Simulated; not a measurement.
# Structures of Al$_{2}$Ru: which is lowest?

Plane-wave DFT with scalar-relativistic PAW potentials, cutoff 420 eV, Γ-centred meshes chosen by cell and gap, Gaussian smearing with energies taken to zero width. Every cell was relaxed (cell and atoms) in a run of its own, within the symmetry of its start. Functional: PBE.

Relaxed structures (starts from databases or built by putting these elements on another compound's sites):
A. I4/mmm, 3 atoms in the computed cell, a = 3.150 Å, c = 8.474 Å; sites (symmetry × multiplicity) Al 4mm × 4, Ru 4/mmm × 2; start: database
B. Fddd, 6 atoms in the computed cell, a = 4.738 Å, b = 8.053 Å, c = 8.835 Å; sites (symmetry × multiplicity) Al .2. × 16, Ru 222 × 8; start: database
C. P6/mmm, 3 atoms in the computed cell, a = 4.218 Å, c = 2.787 Å; sites (symmetry × multiplicity) Al -6m2 × 2, Ru 6/mmm × 1; start: built

Problem. Rank them by energy. Could pressure change the order?

Solution.
```csv
structure,group,E − E(lowest) (meV/atom),V (Å³/atom),gap on mesh (eV)
B,Fddd,0.0,14.05,0.09
A,I4/mmm,31,14.01,0.00
C,P6/mmm,470,14.32,0.00
```

B is lowest, 31 meV/atom under A. The two lowest differ in volume by under 3 %, too little for a first-order estimate of what pressure does to that pair (other pairs aren't weighed here); with rigid cells even 3 % in favour of the higher one would need about 12 GPa. Other structures may lie lower than all of these, and vibrations aren't counted.

Time and hardware: 3 timed runs behind this (PBE cell relaxation; inputs of 3 to 6 atoms) needed 22 to 65 s of wall time each, on 1 to 4 threads of Arm Neoverse V2. Launch command of the longest: `dft run input.yaml --threads 1 --pin off --max-ram 2560MiB --backend cpu --events-out ev --progress --plain --runs-dir out`. The hosts were shared, so the times are rough. The program was a development build.
